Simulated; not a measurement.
Method: DFT PBE, scalar-relativistic, plane waves, PAW. All cells share a 420 eV cutoff and Γ-centred k meshes spaced at most about 0.3 Å⁻¹ (about 0.25 or finer for metals, 2π included). No spin polarisation in the final relaxations.

All energies are static (0 K, no zero-point motion).

Two relaxed structures of Al5W:

A.

```yaml
crystal:
  lattice:
    - [-3.77805, 3.77805, 2.47320]
    - [3.77805, -3.77805, 2.47320]
    - [3.77805, 3.77805, -2.47320]
  atoms:
    - { symbol: Al, position: [0.00000, 0.32469, 0.32469] }
    - { symbol: Al, position: [0.00000, 0.67531, 0.67531] }
    - { symbol: Al, position: [0.32469, 0.00000, 0.32469] }
    - { symbol: Al, position: [0.67531, 0.00000, 0.67531] }
    - { symbol: Al, position: [0.50000, 0.50000, 0.00000] }
    - { symbol: W, position: [0.00000, 0.00000, 0.00000] }
```

B.

```yaml
crystal:
  lattice:
    - [5.29630, 0.00000, 0.00000]
    - [-2.64815, 4.58673, 0.00000]
    - [0.00000, 0.00000, 4.82367]
  atoms:
    - { symbol: Al, position: [0.66667, 0.33333, 0.50000] }
    - { symbol: Al, position: [0.16874, 0.33748, 0.50000] }
    - { symbol: Al, position: [0.66252, 0.83126, 0.50000] }
    - { symbol: Al, position: [0.16874, 0.83126, 0.50000] }
    - { symbol: Al, position: [0.66667, 0.33333, 0.00000] }
    - { symbol: W, position: [0.33333, 0.66667, 0.00000] }
```

Task: Which is lower in energy, and by how much?

Result: A is lower, by 53 meV/atom. A has space group I4/mmm (No. 139), 23.5 Å³/atom and no gap on its mesh; B has space group P-6m2 (No. 187), 19.5 Å³/atom and no gap. Counting all near atoms (those within 1.25 times the shortest distance at each site; a slash parts the counts of unlike sites), A has Al 2, W 6 and B has Al 2/8, W 9. The lower one is the more open, so pressure narrows the difference. Even the lower one lies +0.71 eV/atom against the reference forms of the elements (uncorrected), so neither is stable at this level. In A, around Al on a site of symmetry m2m lie 1 W at 2.45 Å and 1 Al at 2.65 Å; Al on a site of symmetry 4/mmm has 2 W at 2.47 Å; W is surrounded by 6 Al at 2.45–2.47 Å. In B, around Al on a site of symmetry -6m2 lie 2 Al at 2.41 Å and 6 Al at 2.65 Å; Al on a site of symmetry mm2 has 6 Al at 2.62–2.68 Å and 2 W at 2.85 Å; W has 6 Al at 2.85 Å and 3 Al at 3.06 Å; 1 more site not described. Both come from invented guesses. A third cell relaxed alike, in P6_322 (a Materials Project cell), lies 0.87 eV/atom below the lower of the two.

These runs have no spin–orbit coupling, which can matter for W. Cells relaxed within their symmetry can be saddle points.

Timing: 3 of the runs behind this (PBE cell relaxation; inputs of 6 to 12 atoms) needed 1.7 to 3 min of wall time each, on one thread of Intel Xeon Platinum 8259CL (Skylake/Cascade Lake). Launch command: `dft run input.yaml --threads 1 --pin off --max-ram 2560MiB --backend cpu --events-out ev --progress --plain --runs-dir out`. The hosts were shared, and the program was a development build.
